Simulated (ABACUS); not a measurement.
## MgSe: single point with PBE

MgSe:

```xyz
2
Lattice="0.0000 2.9689 2.9689 2.9689 0.0000 2.9689 2.9689 2.9689 0.0000" Properties=species:S:1:pos:R:3 pbc="T T T"
Se    4.4598    4.4391    4.4406
Mg    0.0384    0.0098    0.0036
```

The cell comes from a database or a generator and needn't be the stable form of this composition.

The cell isn't the ideal one: atoms moved at random, drawn with an rms of 0.05 Å.

```json
{"Program": "ABACUS 3.10.1", "Task": "single point", "Functional": "PBE", "Potentials or basis": "PseudoDojo NC SR 0.4.1 PBE standard", "Cutoff": "1184 eV", "Density cutoff": "4735 eV", "Basis": "plane waves", "k mesh": "8 × 8 × 8", "Occupations": "fermi-dirac, width 0.05 eV", "Spin": "no spin polarisation"}
```

```
Pressure               : 1.5 GPa
Largest force          : 0.207 eV/Å
Band gap on the k mesh : 2.59 eV, direct
```

Forces on the atoms (eV/Å):
```
Se   0.158  0.114  0.071
Mg  -0.158 -0.114 -0.071
```

Stress tensor (GPa, compression positive):
```
 1.44 -0.27 -0.42
-0.27  1.45 -0.57
-0.42 -0.57  1.46
```

Levels at points of the mesh, in eV from the valence-band top:
| k point | band 11 | band 12 | band 13 | band 14 | band 15 | band 16 |
| --- | --- | --- | --- | --- | --- | --- |
| (0.00, 0.00, 0.00) | -0.10 | -0.08 | 0.00 | 2.59 | 7.06 | 7.08 |
| (0.50, 0.00, 0.00) | -3.28 | -0.47 | -0.38 | 4.18 | 6.85 | 6.95 |
| (0.00, 0.50, 0.00) | -3.29 | -0.46 | -0.38 | 4.18 | 6.85 | 6.95 |
| (0.50, 0.50, 0.00) | -3.01 | -1.19 | -1.16 | 3.38 | 4.85 | 10.68 |
| (0.00, 0.00, 0.50) | -3.30 | -0.45 | -0.38 | 4.19 | 6.86 | 6.95 |
| (0.50, 0.00, 0.50) | -3.01 | -1.19 | -1.15 | 3.38 | 4.85 | 10.68 |
| (0.00, 0.50, 0.50) | -3.01 | -1.20 | -1.14 | 3.38 | 4.85 | 10.68 |
| (0.50, 0.50, 0.50) | -3.23 | -0.47 | -0.44 | 4.16 | 6.85 | 6.88 |

It took 72 s on 4 MPI ranks on Intel(R) Xeon(R) Platinum 8375C CPU @ 2.90GHz (Ice Lake), with other jobs on the host, peak memory 0.8 GiB a rank.
